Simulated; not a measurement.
ScAs:

```
As Sc
1.0
     0.00000    2.73200    2.73200
     2.73200    0.00000    2.73200
     2.73200    2.73200    0.00000
As Sc
1 1
Direct
  0.50000 0.50000 0.50000
  0.00000 0.00000 0.00000
```

```yaml
Program: an electronic-structure code
Task: relaxation of cell and atoms
Functional: PBEsol
Dispersion: D4
Potentials_or_basis: built-in PAW
Cutoff: "420 eV (not typed: the program's choice for these potentials)"
k_mesh: 8 × 8 × 8
Occupations: fermi-dirac, width 0.05 eV
Spin: no spin polarisation
```

At the start: volume 20.39 Å³/atom.

**Question.** How do energy, volume and symmetry change on relaxing?

**Answer.** It ends after 5 steps and the volume is 19.43 Å³/atom (-4.7 %); space group Fm-3m (No. 225, to 0.05 Å).

The path:
```
step  energy change (eV)  largest force (eV/Å)  volume (Å³)
   1              0.0000                0.0000        40.78
   2             -0.0124                0.0000        37.52
   3             -0.0267                0.0000        38.95
   4             -0.0268                0.0000        38.86
   5             -0.0266                0.0000        38.86
```

Final structure:
```
CELL_PARAMETERS angstrom
0.00000 2.68833 2.68833
2.68833 0.00000 2.68833
2.68833 2.68833 0.00000
ATOMIC_POSITIONS crystal
As 0.50000 0.50000 0.50000
Sc 0.00000 0.00000 0.00000
```

Caveat: the plane-wave basis is chosen anew once the cell has moved, so the energies of steps on either side of that aren't comparable; the PAW data sets come from PBE, with cores solved anew for the run's functional, which leaves a small shift of forces and pressure.

Timing: the PBEsol+D4 cell relaxation behind this (2 atoms in its input) needed 1.6 s of wall time on 2 threads of AMD EPYC 9R45 (Zen 5), with a peak memory of 0.4 GiB. Launch command: `dft run input.yaml --threads 2 --pin off --max-ram 5632MiB --backend cpu --events-out ev --progress --plain --runs-dir out`. The host was shared, so the time is rough. The program was a development build.
